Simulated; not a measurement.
# As2Pt: a trial structure relaxed

Aim: relax As2Pt from this start, structure reported for this formula (Pa-3, No. 205), and see where it ends.

Method: DFT PBE, scalar-relativistic, plane waves, PAW.

## 1. The system as given

It takes space group Pa-3 (No. 205, cubic). The conventional cell has a = 5.966 Å, b = 5.966 Å, c = 5.966 Å, α = 90.00°, β = 90.00°, γ = 90.00°. As (site symmetry 3) is surrounded by 1 As at 2.42 Å and 3 Pt at 2.49 Å. Pt (site symmetry -3) is surrounded by 6 As at 2.49 Å.

Structure file:

```
As Pt
1.0
     5.96650    0.00000    0.00000
     0.00000    5.96650    0.00000
     0.00000    0.00000    5.96650
As Pt
8 4
Direct
  0.38300 0.38300 0.38300
  0.11700 0.61700 0.88300
  0.88300 0.11700 0.61700
  0.61700 0.88300 0.11700
  0.61700 0.61700 0.61700
  0.88300 0.38300 0.11700
  0.11700 0.88300 0.38300
  0.38300 0.11700 0.88300
  0.00000 0.00000 0.00000
  0.50000 0.00000 0.50000
  0.50000 0.50000 0.00000
  0.00000 0.50000 0.50000
```

## 2. A first look at the start

input.yaml

```yaml
crystal:
  lattice:
    - [5.9665, 0.0, 0.0]
    - [0.0, 5.9665, 0.0]
    - [0.0, 0.0, 5.9665]
  atoms:
    - { symbol: As, position: [0.383, 0.383, 0.383] }
    - { symbol: As, position: [0.117, 0.617, 0.883] }
    - { symbol: As, position: [0.883, 0.117, 0.617] }
    - { symbol: As, position: [0.617, 0.883, 0.117] }
    - { symbol: As, position: [0.617, 0.617, 0.617] }
    - { symbol: As, position: [0.883, 0.383, 0.117] }
    - { symbol: As, position: [0.117, 0.883, 0.383] }
    - { symbol: As, position: [0.383, 0.117, 0.883] }
    - { symbol: Pt, position: [0.0, 0.0, 0.0] }
    - { symbol: Pt, position: [0.5, 0.0, 0.5] }
    - { symbol: Pt, position: [0.5, 0.5, 0.0] }
    - { symbol: Pt, position: [0.0, 0.5, 0.5] }
basis:
  ecutwfc: 420
kpoints:
  mp_grid: { grid: [4, 4, 4] }
hamiltonian:
  xc: pbe
scf:
  occupations: { method: gaussian, width: 0.1 }
  lower_state_search: "off"
output:
  forces: true
  stress: true
  eigenvalues: true
```

Started as:

```sh
> dft run input.yaml --threads 1 --pin off --max-ram 2560MiB --backend cpu --events-out ev --progress --plain --runs-dir out
```

Standard output, shortened:

```text
Warning: RAYON_NUM_THREADS=1 ignored (pool sized by the plan → 1); use --threads N
[...]
Pseudopotentials: kind: paw
Pseudopotential: As, paw, valence charge 15, recommended cutoff 420 eV (normal), As.paw
Pseudopotential: Pt, paw, valence charge 18, recommended cutoff 420 eV (normal), Pt.paw
Functional definition: PBE
[...]
Crystal: 12 atoms, lattice volume = 212.402 Å³
Basis set: ecut = 420 eV, 4139 PW (Γ), exchange–correlation on 80×80×80 points (8 copies of the dense FFT grid, shifted against one another)
Bands: 116, of which v1, the nominal top of the filled ones, is band 96 counted from 1 (95 counted from 0)
Symmetry: 24 space group operations
Space group: Pa-3 (ITA 205), of the structure as read, at distance tolerance 6.0e-5 Å
[...]
Entropy (-TS):   -0.000010 eV (-0.001 meV/atom)
Fermi energy:    15.382403 eV
[...]
--- Forces (eV/Å), atoms counted from 1 ---
  atom   1  As     0.02712195     0.02712195     0.02712195
  atom   2  As    -0.02712195    -0.02712195     0.02712195
  atom   3  As     0.02712195    -0.02712195    -0.02712195
  atom   4  As    -0.02712195     0.02712195    -0.02712195
  atom   5  As    -0.02712195    -0.02712195    -0.02712195
  atom   6  As     0.02712195     0.02712195    -0.02712195
  atom   7  As    -0.02712195     0.02712195     0.02712195
  atom   8  As     0.02712195    -0.02712195     0.02712195
[...]
--- Stress (GPa, compression-positive) ---
        6.970976      -0.000000       0.000000
       -0.000000       6.970976       0.000000
        0.000000       0.000000       6.970976
  P = ⅓ Tr σ = 6.9710 GPa (69.710 kbar)
--- Band table (eV; the first three rows and the last of 11) ---
[...]
```

It took 15 s on 1 thread of Arm Neoverse V1, shared host; peak memory 0.55 GiB.

From the probe: pressure 7.0 GPa, largest force 0.05 eV/Å, gap on this mesh 0.52 eV. With stress or forces this large, a rough relaxation on a coarse mesh goes ahead of the careful one.

[end of part 1 of 3]
